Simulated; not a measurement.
Take a crystal in which K has been replaced by Cs on all its sites, with the cell rescaled by a rough guess (in some cases also distorted within its space group) and nothing relaxed:

```cif
data_structure
_symmetry_space_group_name_H-M 'P 1'
_symmetry_Int_Tables_number 1
_cell_length_a 5.5563
_cell_length_b 5.5563
_cell_length_c 5.5563
_cell_angle_alpha 60.000
_cell_angle_beta 60.000
_cell_angle_gamma 60.000
_cell_volume 121.30
loop_
_atom_site_label
_atom_site_type_symbol
_atom_site_fract_x
_atom_site_fract_y
_atom_site_fract_z
_atom_site_occupancy
Cs1 Cs 0.00000 0.00000 0.00000 1
I1 I 0.50000 0.50000 0.50000 1
```

These are results of an electronic-structure code, DFT PBE, scalar-relativistic, plane waves, PAW, not measurements.

Settings: cutoff 420 eV, Γ-centred mesh 6×6×6 on the computed 2-atom cell, Gaussian smearing of 0.02 eV; no spin polarisation.

Q: Will this cell want to expand or contract, and how hard?

A: The pressure is 0.0 GPa (positive in compression), so the cell would hardly change its volume.

Q: Is it a metal on this mesh?

A: No: the gap is 3.87 eV, the least direct gap 3.87 eV.

Q: What is its energy against the elements in their standard states?

A: -1.572 eV/atom at this unrelaxed geometry, with the elements in the same functional.

Spin-orbit coupling is left out, which matters for the bands of heavy elements.

This rock-salt form isn't the usual stable structure of the compound.

Run times: 3 timed runs behind this needed 4.6 to 13 s of wall time each, on one thread (processor not recorded). For example: PBE single point, 5.9 s. The program was a development build.
